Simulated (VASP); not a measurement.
## MgTe under changes of volume

One of the cells (33.071 Å³/atom); the others are scaled copies at fixed shape and fractional positions:

```
CELL_PARAMETERS angstrom
4.54993 0.00000 0.00000
-2.27497 3.94036 0.00000
0.00000 0.00000 7.37854
ATOMIC_POSITIONS crystal
Te 0.66667 0.33333 0.88500
Te 0.33333 0.66667 0.38500
Mg 0.66667 0.33333 0.50000
Mg 0.33333 0.66667 0.00000
```

| Quantity | Value |
| --- | --- |
| Program | VASP 6.6.1 |
| Functional | PBE |
| Potentials or basis | VASP PAW PBE potentials, release 64 (Te, Mg) |
| Cutoff | 520 eV |
| k mesh | 7 × 7 × 4 |
| Occupations | fermi-dirac, width 0.05 eV |
| Spin | no spin polarisation |

```tsv
volume (Å³/atom)	energy over the lowest point (meV/atom)	pressure (GPa)	gap on the mesh (eV)	largest force (eV/Å)
30.477	?	?	?	?
31.126	41.79	4.3	2.75	0.259
31.774	26.30	3.3	2.65	0.247
33.071	6.70	1.6	2.46	0.224
33.720	1.89	0.8	2.37	0.214
34.368	0.00	0.1	2.29	0.204
```

Task: What does the run at 30.477 Å³/atom give?

Result: Energy over the lowest point 61.60 meV/atom; pressure 5.5 GPa; gap on the mesh 2.85 eV; largest force 0.272 eV/Å.

Worked out: A Birch-Murnaghan fit of order 3 (a polynomial in V^(-2/3)) to the other rows has its minimum at 34.50 Å³/atom, just outside them, with B0 = V·E''(V) = 34 GPa and B' = 4.2 at fixed shape and positions, which overstates the stiffness. It gives 61.65 meV/atom at 30.477 Å³/atom, against the run's 61.60, and -dE/dV = 5.5 GPa, against 5.5. A straight line through the other rows of the gap, of slope -4.67 eV per unit of ln V (its deformation potential), extrapolates to 2.85 eV, against the run's 2.85.

Energies are extrapolated to zero smearing.

Caveats: spin-orbit coupling is left out, which moves the levels of the heavy elements; an odd mesh through Γ misses points on the zone boundary, where band edges often lie (some runs).

Timing: 6 timed runs behind this (PBE equation of state; inputs of 4 atoms) needed 40 to 50 s of wall time each (median 44 s), on one MPI rank of Intel Xeon Platinum 8488C (Sapphire Rapids). Launch command: `mpirun -np 1 vasp_std > vasp.out`. The hosts were shared, so the times are rough.
